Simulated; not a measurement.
Input and command of a calculation (plane waves; scalar-relativistic PAW potentials unless the input names others):

```yaml
crystal:
  lattice:
    - [0.0, 2.1408255771, 2.3661756379]
    - [2.1408255771, 0.0, 2.3661756379]
    - [2.1408255771, 2.1408255771, 0.0]
  atoms:
    - { symbol: Ga, position: [0.0, 0.0, 0.0] }
    - { symbol: "N", position: [0.75, 0.75, 0.75] }
basis:
  ecutwfc: 420
kpoints:
  mp_grid: { grid: [10, 10, 10] }
hamiltonian:
  xc: gga
scf:
  occupations: { method: gaussian, width: 0.05 }
  max_iter: 50
output:
  forces: true
  eigenvalues: true
  stress: true
```

```bash
dft run input.yaml --threads 1 --pin off --max-ram 1228MiB --backend cpu --events-out ev --progress --plain --runs-dir out
```

Q: Will this input run?

A: The program refuses it, because of an unknown functional (hamiltonian.xc: "lda" → "gga"). With the sound run's settings it is accepted.

Abridged log:
```
Error: YAML parse error: error: line 14 column 7: hamiltonian.xc: unknown variant `gga`, expected one of `lda`, `lda-pw`, `pw92`, `pbe`, `pbesol`, `rpbe`, `revpbe`, `blyp`, `pbe0`, `revpbe0`, `b3lyp`, `b3lyp5`, `hse06`, `wpbeh`, `hiss`, `lc_wpbe`, `cam_b3lyp`, `hf`, `r2scan`, `r2scanh`, `r2scan0`, `r2scan50`
  --> <input>:14:7
   |
12 |   mp_grid: { grid: [10, 10, 10] }
13 | hamiltonian:
14 |   xc: gga
   |       ^ hamiltonian.xc: unknown variant `gga`, expected one of `lda`, `lda-pw`, `pw92`, `pbe`, `pbesol`, `rpbe`, `revpbe`, `blyp`, `pbe0`, `revpbe0`, `b3lyp`, `b3lyp5`, `hse06`, `wpbeh`, `hiss`, `lc_wpbe`, `cam_b3lyp`, `hf`, `r2scan`, `r2scanh`, `r2scan0`, `r2scan50`
15 | scf:
16 |   occupations: { method: gaussian, width: 0.05 }
   |
```